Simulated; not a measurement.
Runs of the program on TiS3. Symmetry: P2_1/m, No. 11, monoclinic system. Conventional cell: a = 4.948 Å, b = 3.379 Å, c = 8.748 Å, α = 90.00°, β = 97.62°, γ = 90.00°. Ti (site symmetry m) has 8 S at 2.44 to 2.64 Å as nearest neighbours. Around S (site symmetry m) lie 1 S at 2.12 Å. S (site symmetry m) has 4 Ti at 2.44 to 2.64 Å as nearest neighbours. S (site symmetry m) is surrounded by 1 S at 2.12 Å.

| task | level | U | cell | hubbard projectors | double counting | gap on the mesh (eV) | pressure (GPa) | largest force (eV/Å) |
| --- | --- | --- | --- | --- | --- | --- | --- | --- |
| relaxation of cell and atoms | BLYP+D4 | - | relaxed | - | - | 0.39 | 0.0 | - |
| single point | LDA | - | as given | - | - | 0.20 | (c) | 1.23 |
| single point | LDA+U | Ti d U = 4 eV | as given | ortho-atomic (the default) | fll (the default) | 0.72 | -2.9 | 1.11 |
| single point | LDA+U | Ti d U = 3 eV | as given | ortho-atomic (the default) | fll (the default) | 0.67 | -3.5 | 1.14 |
| single point | LDA+U | Ti d U = 8 eV | as given | ortho-atomic (the default) | fll (the default) | 0.72 | 0.0 | 0.95 |
| single point | LDA+U | Ti d U = 5 eV | as given | ortho-atomic (the default) | fll (the default) | 0.72 | -2.2 | 1.08 |
| single point | LDA+U | Ti d U = 6 eV | as given | ortho-atomic (the default) | fll (the default) | 0.72 | (b) | 1.04 |
| single point | LDA+U | Ti d U = 2 eV | as given | ortho-atomic (the default) | fll (the default) | 0.49 | -4.1 | (a) |

Alike in all rows: potentials or basis built-in PAW; no spin polarisation; k mesh 5 × 6 × 3; cutoff (eV) 420; smearing fermi-dirac 0.05 eV.

Q: Fill in the values left out.

A: (a) 1.18; (b) -1.5; (c) -5.3.

Caveats: odd divisions of the mesh miss points on the zone boundary, where band edges often lie, so the gap on the mesh can be too wide; the PAW data sets come from PBE, with cores solved anew for the run's functional, which leaves a small shift of forces and pressure; forces of over 1 eV/Å show positions far from the minimum, so gaps and moduli don't describe the material at rest (some runs); the plane-wave basis is chosen anew once the cell has moved, so the energies of steps on either side of that aren't comparable (some runs).

A k mesh can miss the band edges.

Wall-clock times with 8 atoms in the input: LDA single point, 3 s; LDA+U single point (6 runs), 3.7 to 4.9 s each; BLYP+D4 cell relaxation, 21 s. They ran on 4 threads of Arm Neoverse V2. Launch command: `dft run input.yaml --threads 4 --pin off --max-ram 11264MiB --backend cpu --events-out ev --progress --plain --runs-dir out`. The times give a sense of scale, and aren't a controlled comparison. The hosts were shared with other jobs. The program was a development build.
